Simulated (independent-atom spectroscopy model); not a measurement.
Simulated survey. Each area is atoms × Dirac-Hartree-Slater cross section × dipole angular factor (unpolarised light) × TPP-2M mean free path, with flat transmission and tabulated elemental binding energies, so there are no chemical shifts. The TPP-2M gap parameter is set to 0, which shortens the paths if the solid is an insulator. Listed are full shells bound by more than 14 eV, with kinetic energy above 150 eV and area above 1 % of the strongest (a doublet is listed only if both partners pass the cuts on binding and kinetic energy, and then whole if its stronger partner passes 1 %); Auger lines and the 2s levels of N, O and F are left out, and shallow levels are bands in real solids. Conditions: photon energy 1253.6 eV, 45° between source and analyser; density 4.323 g/cm³.

Q: Which composition gives this spectrum?

| binding energy (eV) | relative intensity |
| --- | --- |
| 47.2 | 25.2 |
| 49.3 | 3.7 |
| 82.3 | 9.8 |
| 88.6 | 4.5 |
| 532.0 | 67.3 |
| 638.7 | 100.0 |
| 649.9 | 51.0 |
| 769.1 | 31.4 |

In this model the signal per atom, relative to the largest, is 1.00 for the peak at 638.7, 0.0896 for the peak at 88.6, 0.336 for the peak at 532.0.

A. Mg₃MnO₄
B. Mg₄Mn₉O₁₃
C. MgMn₂O₄
D. Mg₃Mn₄O₇

A: C. Assignments: 47.2 Mn 3p, 49.3 Mg 2p, 82.3 Mn 3s, 88.6 Mg 2s, 532.0 O 1s, 638.7 Mn 2p3/2, 649.9 Mn 2p1/2, 769.1 Mn 2s. Intensity over signal per atom gives Mn 100.0/1.00 ≈ 100, Mg 4.5/0.0896 ≈ 50, O 67.3/0.336 ≈ 200, in the ratio 2 : 1 : 4.
